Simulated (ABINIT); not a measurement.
# TaRu (P4/mmm) in ABINIT: convergence with pawecutdg

Aim: find how far pawecutdg must go before the results for TaRu settle, at PBEsol. This setting moves, with any that are tied to it; all else stays.

All numbers are computed with ABINIT 10.8.3 (patched build); they aren't measurements. Logs are shortened: lines on timing, memory, paths and dates and some standing lists are left out, and cuts for length are marked. The log counts tension as positive stress, the text compression.

## Step 1: The structure

The structure is tetragonal, space group P4/mmm (No. 123). The conventional cell has a = 3.053 Å, b = 3.053 Å, c = 3.389 Å, α = 90.00°, β = 90.00°, γ = 90.00°. Ta (site symmetry 4/mmm) is surrounded by 8 Ru at 2.74 Å and 4 Ta at 3.05 Å. Around Ru (site symmetry 4/mmm) lie 8 Ta at 2.74 Å and 4 Ru at 3.05 Å.

## Step 2: With pawecutdg 19 Ha

Contents of run.abi:

```
# Pseudopotentials
pp_dirpath "./"
pseudos "Ta.GGA_PBE-JTH.xml, Ru.GGA_PBE-JTH.xml"

# Structure
acell 5.7693338585 5.7693338585 6.4042818364
rprim
     1.0000000000     0.0000000000     0.0000000000
     0.0000000000     1.0000000000     0.0000000000
     0.0000000000     0.0000000000     1.0000000000
ntypat 2
znucl 73 44
natom 2
typat 1 2
xred
     0.5000000000     0.5000000000     0.5000000000
     0.0000000000     0.0000000000     0.0000000000

# Plane-wave basis
ecut 19.0
pawecutdg 19.0
pawxcdev 0

# k points
kptopt 1
ngkpt 9 9 8
nshiftk 1
shiftk 0.0 0.0 0.0

# Exchange and correlation
ixc -116133

# Bands and occupations
nband 19
occopt 7
tsmear 0.05 eV

# SCF cycle
nstep 100
tolvrs 1.0e-9

# Output
iomode 3
prtwf 0
prtden 0
prteig 0
prtebands 0
```

Potentials or basis: JTH PAW PBE v2.0.

Launch:

```
> abinit run.abi > log 2>&1
```

It took 52 s on 1 thread of Arm Neoverse V1, shared host; peak memory 0.12 GiB.

Results (log left out):

| Property | Result |
| --- | --- |
| Free energy | -4210.5696 eV |
| Pressure | -4.8 GPa |
| Band gap on the k mesh | none (metal or under the smearing width) |
| Valence electrons inside the program's atomic spheres | Ta 10.55; Ru 13.73 |

## Step 3: With pawecutdg 22.8

run.abi, as its differences from that of step 2:

```diff
@@ -20,3 +20,3 @@
 ecut 19.0
-pawecutdg 19.0
+pawecutdg 22.8
 pawxcdev 0
```

Potentials or basis: JTH PAW PBE v2.0.

Launch:

```
> abinit run.abi > log 2>&1
```

Run time: 52 s. Hardware: 1 thread of Arm Neoverse V1, shared host; peak memory 0.12 GiB.

It converged, with:

| Property | Result |
| --- | --- |
| Free energy | -4210.5697 eV |
| Pressure | -4.9 GPa |
| Band gap on the k mesh | none (metal or under the smearing width) |
| Valence electrons inside the program's atomic spheres | Ta 10.57; Ru 13.78 |

## Step 4: With pawecutdg 28.5

run.abi, as its differences from that of step 3:

```diff
@@ -20,3 +20,3 @@
 ecut 19.0
-pawecutdg 22.8
+pawecutdg 28.5
 pawxcdev 0
```

Launch:

```
> abinit run.abi > log 2>&1
```

It took 56 s on 1 thread of Arm Neoverse V1, shared host; peak memory 0.12 GiB.

Results (log left out):

- Free energy: -4210.5707 eV
- Pressure: -4.8 GPa
- Band gap on the k mesh: none (metal or under the smearing width)
- Valence electrons inside the program's atomic spheres: Ta 10.58; Ru 13.74

## Step 5: With pawecutdg 34.2

run.abi, as its differences from that of step 4:

```diff
@@ -20,3 +20,3 @@
 ecut 19.0
-pawecutdg 28.5
+pawecutdg 34.2
 pawxcdev 0
```

Launch:

```
> abinit run.abi > log 2>&1
```

It took 55 s on 1 thread of Arm Neoverse V1, shared host; peak memory 0.12 GiB.

Results (log left out):

```
Free energy                                           : -4210.5705 eV
Pressure                                              : -4.8 GPa
Band gap on the k mesh                                : none (metal or under the smearing width)
Valence electrons inside the program's atomic spheres : Ta 10.57; Ru 13.76
```

## Step 6: With pawecutdg 41.8

run.abi, as its differences from that of step 5:

```diff
@@ -20,3 +20,3 @@
 ecut 19.0
-pawecutdg 34.2
+pawecutdg 41.8
 pawxcdev 0
```

Potentials or basis: JTH PAW PBE v2.0.

Launch:

```
> abinit run.abi > log 2>&1
```

Wall time 56 s (1 thread of Arm Neoverse V1, shared host); peak memory 0.13 GiB.

The run converged. Its results:

```yaml
Free_energy: -4210.5703 eV
Pressure: -4.8 GPa
Band_gap_on_the_k_mesh: none (metal or under the smearing width)
Valence_electrons_inside_the_program's_atomic_spheres: Ta 10.56; Ru 13.77
```

## Step 7: With pawecutdg 51.3

run.abi, as its differences from that of step 6:

```diff
@@ -20,3 +20,3 @@
 ecut 19.0
-pawecutdg 41.8
+pawecutdg 51.3
 pawxcdev 0
```

Launch:

```
> abinit run.abi > log 2>&1
```

Wall time 56 s (1 thread of Arm Neoverse V1, shared host); peak memory 0.14 GiB.

Results (log left out):

| Item | Value |
| --- | --- |
| Free energy | -4210.5706 eV |
| Pressure | -4.8 GPa |
| Band gap on the k mesh | none (metal or under the smearing width) |
| Valence electrons inside the program's atomic spheres | Ta 10.57; Ru 13.76 |

## Step 8: With pawecutdg 62.7

run.abi, as its differences from that of step 7:

```diff
@@ -20,3 +20,3 @@
 ecut 19.0
-pawecutdg 51.3
+pawecutdg 62.7
 pawxcdev 0
```

Potentials or basis: JTH PAW PBE v2.0.

Launch:

```
> abinit run.abi > log 2>&1
```

run.abo:

```text
.Version 10.8.3 of ABINIT
 Symmetries : space group P4/m m m (#123); Bravais tP (primitive tetrag.)
================================================================================
 Values of the parameters that define the memory need of the present run
     intxc =       0    ionmov =       0      iscf =      17    lmnmax =      18
     lnmax =       6     mgfft =      27  mpssoang =       3    mqgrid =    3001
     natom =       2  nloc_mem =       2    nspden =       1   nspinor =       1
    nsppol =       1      nsym =      16    n1xccc =       1    ntypat =       2
    occopt =       7   xclevel =       2
       mpw =         859          nfft =       15552          nkpt =          75
 PAW method is used; the additional fine FFT grid is defined by:
   mgfftf=        48    nfftf =     97200
================================================================================
================================================================================

--------------------------------------------------------------------------------
------------- Echo of variables that govern the present computation ------------
--------------------------------------------------------------------------------
 -outvars: echo values of preprocessed input variables --------
            acell      5.7693338585E+00  5.7693338585E+00  6.4042818364E+00 Bohr
              amu      1.80947900E+02  1.01070000E+02
             ecut      1.90000000E+01 Hartree
                       outvar_i_n : Printing only first  50 k-points.
              ixc     -116133
                       outvar_i_n : Printing only first  50 k-points.
         kptrlatt        9    0    0      0    9    0      0    0    8
          kptrlen      5.12342547E+01
            natom           2
            nband          19
            ngfft          24      24      27
          ngfftdg          45      45      48
             nkpt          75
            nstep         100
             nsym          16
           ntypat           2
                       prtocc : prtvol=0, do not print more k-points.
           occopt           7
        pawecutdg      6.27000000E+01 Hartree
         pawxcdev           0
           prtden           0
        prtebands           0
           prteig           0
            prtwf           0
          spgroup         123
           tolvrs      1.00000000E-09
           tsmear      1.83746611E-03 Hartree
            typat      1  2
           useylm           1
                       outvars : Printing only first  50 k-points.
           xangst      1.5264999990E+00  1.5264999990E+00  1.6944999989E+00
                       0.0000000000E+00  0.0000000000E+00  0.0000000000E+00
            xcart      2.8846669293E+00  2.8846669293E+00  3.2021409182E+00
                       0.0000000000E+00  0.0000000000E+00  0.0000000000E+00
             xred      5.0000000000E-01  5.0000000000E-01  5.0000000000E-01
                       0.0000000000E+00  0.0000000000E+00  0.0000000000E+00
            znucl       73.00000   44.00000

================================================================================

 chkinp: Checking input parameters for consistency.

================================================================================
== DATASET  1 ==================================================================

--- !DatasetInfo
iteration_state: {dtset: 1, }
dimensions: {natom: 2, nkpt: 75, mband: 19, nsppol: 1, nspinor: 1, nspden: 1, mpw: 859, }
cutoff_energies: {ecut:  19.0, pawecutdg:  62.7, }
electrons: {nelect:   2.90000000E+01, charge:   0.00000000E+00, occopt:   7.00000000E+00, tsmear:   1.83746611E-03, }
meta: {optdriver: 0, ionmov: 0, optcell: 0, iscf: 17, paral_kgb: 0, }
...

 Real(R)+Recip(G) space primitive vectors, cartesian coordinates (Bohr,Bohr^-1):
 R(1)=  5.7693339  0.0000000  0.0000000  G(1)=  0.1733302  0.0000000  0.0000000
[... 80 lines left out ...]
entropy   :   0.00000000E+00
fermie    :   2.72447994E-01
cartesian_stress_tensor: # hartree/bohr^3
- [  1.78052939E-04,   0.00000000E+00,   0.00000000E+00, ]
- [  0.00000000E+00,   1.78052939E-04,   0.00000000E+00, ]
- [  0.00000000E+00,   0.00000000E+00,   1.34873263E-04, ]
pressure_GPa:  -4.8150E+00
xred      :
- [  5.0000E-01,   5.0000E-01,   5.0000E-01, Ta]
- [  0.0000E+00,   0.0000E+00,   0.0000E+00, Ru]
cartesian_forces: # hartree/bohr
- [ -0.00000000E+00,  -0.00000000E+00,  -0.00000000E+00, ]
- [ -0.00000000E+00,  -0.00000000E+00,  -0.00000000E+00, ]
force_length_stats: {min:   0.00000000E+00, max:   0.00000000E+00, mean:   0.00000000E+00, }
...

 Integrated electronic density in atomic spheres:
 ------------------------------------------------
 Atom  Sphere_radius  Integrated_density
    1        2.41973         10.57398939
    2        2.21047         13.75257320

================================================================================

 ----iterations are completed or convergence reached----

 Mean square residual over all n,k,spin=   85.296E-08; max=  28.602E-05
 reduced coordinates (array xred) for    2 atoms
       0.500000000000      0.500000000000      0.500000000000
       0.000000000000      0.000000000000      0.000000000000
 rms dE/dt=  0.0000E+00; max dE/dt=  0.0000E+00; dE/dt below (all hartree)
    1       0.000000000000      0.000000000000      0.000000000000
    2       0.000000000000      0.000000000000      0.000000000000

 cartesian coordinates (angstrom) at end:
    1      1.52649999896904     1.52649999896904     1.69449999886188
    2      0.00000000000000     0.00000000000000     0.00000000000000

 cartesian forces (hartree/bohr) at end:
    1     -0.00000000000000    -0.00000000000000    -0.00000000000000
    2     -0.00000000000000    -0.00000000000000    -0.00000000000000
 frms,max,avg= 0.0000000E+00 0.0000000E+00   0.000E+00  0.000E+00  0.000E+00 h/b

 cartesian forces (eV/Angstrom) at end:
    1     -0.00000000000000    -0.00000000000000    -0.00000000000000
    2     -0.00000000000000    -0.00000000000000    -0.00000000000000
 frms,max,avg= 0.0000000E+00 0.0000000E+00   0.000E+00  0.000E+00  0.000E+00 e/A
 length scales=  5.769333858500  5.769333858500  6.404281836400 bohr
              =  3.052999997938  3.052999997938  3.388999997724 angstroms
 Fermi (or HOMO) energy (hartree) =   0.27245   Average Vxc (hartree)=  -0.47685
 Eigenvalues (hartree) for nkpt=  75  k points:
 kpt#   1, nband= 19, wtk=  0.00154, kpt=  0.0000  0.0000  0.0000 (reduced coord)
  -2.40770   -2.24393   -1.30635   -1.30446   -1.30446   -1.00862   -1.00365   -1.00365
  -0.04921    0.05481    0.06306    0.18393    0.18393    0.21544    0.28694    0.33606
   0.42984    0.43389    0.43389
      occupation numbers for kpt#   1
   2.00000    2.00000    2.00000    2.00000    2.00000    2.00000    2.00000    2.00000
   2.00000    2.00000    2.00000    2.00000    2.00000    2.00000    0.00000    0.00000
   0.00000    0.00000    0.00000
 prteigrs : prtvol=0 or 1, do not print more k-points.

--- !EnergyTerms
iteration_state     : {dtset: 1, }
comment             : Components of total free energy in Hartree
kinetic             :  1.74770448240069E+01
hartree             :  2.33322776049313E+01
xc                  : -1.19820961854936E+01
Ewald energy        : -1.28832618306676E+02
psp_core            :  1.48379639678082E+01
local_psp           : -5.98102865964431E+01
PAW spherical_terms : -9.75777133836491E+00
internal            : -1.54735486030232E+02
'-kT*entropy'       : -1.32977758709480E-04
total_energy        : -1.54735619007990E+02
total_energy_eV     : -4.21057069483739E+03
...

--- !EnergyTermsDC
iteration_state     : {dtset: 1, }
comment             : '"Double-counting" decomposition of free energy'
band_energy         : -2.12909513273113E+01
Ewald energy        : -1.28832618306676E+02
psp_core            :  1.48379639678082E+01
xc_dc               : -2.61943468440692E+01
PAW spherical_terms :  6.74446936024788E+00
internal            : -1.54735483150001E+02
'-kT*entropy'       : -1.32977758709480E-04
total_energy_dc     : -1.54735616127760E+02
total_energy_dc_eV  : -4.21057061646231E+03
...

--- !EnergyTermsWithPAWCore
iteration_state     : {dtset: 1, }
comment             : 'Components of total free energy, including PAW core contributions'
Total energy        : -2.01291661769823E+04
Total energy DC     : -2.01291661741021E+04
Total energy (eV)   : -5.47742515651402E+05
Total energy DC (eV): -5.47742515573027E+05
...

 Cartesian components of stress tensor (hartree/bohr^3)
  sigma(1 1)=  1.78052939E-04  sigma(3 2)=  0.00000000E+00
  sigma(2 2)=  1.78052939E-04  sigma(3 1)=  0.00000000E+00
  sigma(3 3)=  1.34873263E-04  sigma(2 1)=  0.00000000E+00

-Cartesian components of stress tensor (GPa)         [Pressure= -4.8150E+00 GPa]
- sigma(1 1)=  5.23849831E+00  sigma(3 2)=  0.00000000E+00
- sigma(2 2)=  5.23849831E+00  sigma(3 1)=  0.00000000E+00
- sigma(3 3)=  3.96810839E+00  sigma(2 1)=  0.00000000E+00

== END DATASET(S) ==============================================================
================================================================================

 -outvars: echo values of variables after computation  --------
            acell      5.7693338585E+00  5.7693338585E+00  6.4042818364E+00 Bohr
           etotal     -1.5473561613E+02
            fcart     -0.0000000000E+00 -0.0000000000E+00 -0.0000000000E+00
                      -0.0000000000E+00 -0.0000000000E+00 -0.0000000000E+00
           strten      1.7805293852E-04  1.7805293852E-04  1.3487326297E-04
                       0.0000000000E+00  0.0000000000E+00  0.0000000000E+00
           xangst      1.5264999990E+00  1.5264999990E+00  1.6944999989E+00
                       0.0000000000E+00  0.0000000000E+00  0.0000000000E+00
             xred      5.0000000000E-01  5.0000000000E-01  5.0000000000E-01
                       0.0000000000E+00  0.0000000000E+00  0.0000000000E+00
 Calculation completed.
```

Run time: 56 s. Hardware: 1 thread of Arm Neoverse V1, shared host; peak memory 0.15 GiB.

What came out:

```yaml
Free_energy: -4210.5706 eV
Pressure: -4.8 GPa
Band_gap_on_the_k_mesh: none (metal or under the smearing width)
Valence_electrons_inside_the_program's_atomic_spheres: Ta 10.57; Ru 13.75
```

## Step 9: The series at a glance

| pawecutdg | energy less the tightest run, at zero smearing (meV/atom) | pressure (GPa) | SCF cycles | CPU time (s) | peak memory (GiB) |
| --- | --- | --- | --- | --- | --- |
| 19 Ha | 0.52 | -4.75 | 15 | 52 | 0.12 |
| 22.8 | 0.44 | -4.87 | 15 | 52 | 0.12 |
| 28.5 | -0.03 | -4.79 | 16 | 56 | 0.12 |
| 34.2 | 0.05 | -4.84 | 16 | 55 | 0.12 |
| 41.8 | 0.14 | -4.80 | 16 | 56 | 0.13 |
| 51.3 | 0.02 | -4.81 | 16 | 56 | 0.14 |
| 62.7 | 0.00 | -4.82 | 16 | 56 | 0.15 |

Against the tightest run, the energy stays within 1 meV/atom from 19 Ha on; the pressure stays within 0.1 GPa from 19 Ha on. The tightest run that finished is the yardstick and may itself not be fully converged.

Caveats: the PAW data sets were made with another functional, which shifts forces and pressure a little.
